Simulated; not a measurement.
## What spin–orbit coupling does to the bands of HgPd

```yaml
crystal:
  lattice:
    - [3.02995, 0.00000, 0.00000]
    - [0.00000, 3.02995, 0.00000]
    - [0.00000, 0.00000, 3.69200]
  atoms:
    - { symbol: Hg, position: [0.00000, 0.00000, 0.00000] }
    - { symbol: Pd, position: [0.50000, 0.50000, 0.50000] }
```

Atoms are numbered in the order listed.

Conventional cell: a = 3.030 Å, b = 3.030 Å, c = 3.692 Å, α = 90.00°, β = 90.00°, γ = 90.00°. Around Hg (atom 1) lie 8 Pd at 2.83 Å and 4 Hg at 3.03 Å. Pd (atom 2) has 8 Hg at 2.83 Å and 4 Pd at 3.03 Å as nearest neighbours.

The geometry is COD entry 1537801, unchecked; take it as a test cell.

Spin polarisation is left out, and whether a magnetic state lies lower isn't shown here.

Methods: DFT, PBE, all-electron LAPW, scalar-relativistic; DFT, PBE, all-electron LAPW, Dirac equation with spin-orbit coupling.

Numerical set-up: a Γ-centred 11×11×9 k mesh, Fermi–Dirac smearing of 0.05 eV, basis error target 0.5 meV/atom, no spin polarisation.

Levels between -8 and 5 eV, each run counted from its own valence-band top where it has a gap, else its Fermi level. Scalar levels are listed once for both spins; with the coupling every spinor state is counted. Levels near the edges of the range can cross them.

(1) At Γ (0.000, 0.000, 0.000) the scalar-relativistic levels are -7.04 (×2), -6.55, -3.39, -2.77, -1.55 (×2), -1.42, 2.70. What are they with spin–orbit coupling?

(2) At Z (0.000, 0.000, 0.500) the scalar-relativistic levels are -6.92 (×2), -6.46, -5.84, -5.47, -3.84, -2.44 (×2), -1.88, -1.61. What are they with spin–orbit coupling?

(3) At R (0.000, 0.500, 0.500) the scalar-relativistic levels are -7.40, -7.14, -6.62, -4.54, -3.04, -1.73, -1.53, -1.49, -1.41, -0.86, 1.98, 4.49. What are they with spin–orbit coupling?

Answers

(1) -7.00 (×2), -6.82 (×2), -6.05 (×2), -3.38 (×2), -2.74 (×2), -1.69 (×2), -1.59 (×2), -1.25 (×2), 2.50 (×2).

(2) -7.33 (×2), -6.63 (×2), -5.91 (×2), -5.52 (×2), -5.50 (×2), -3.88 (×2), -2.68 (×2), -2.34 (×2), -1.80 (×2), -1.59 (×2).

(3) -7.36 (×2), -6.98 (×2), -6.19 (×2), -4.44 (×2), -3.04 (×2), -1.75 (×2), -1.69 (×2), -1.59 (×2), -1.33 (×2), -0.80 (×2), 2.01 (×2), 4.52 (×2).

Cost: of two timed runs behind this (inputs of 2 atoms), the shorter took 94 s of wall time and the longer 3.3 min, on one thread of AMD EPYC 9R45 (Zen 5), where recorded. Launch command: `dft run input.yaml --threads 1 --pin off --max-ram 2048MiB --backend cpu --events-out ev --progress --plain --runs-dir out`. Some hosts were shared, and the program was a development build.
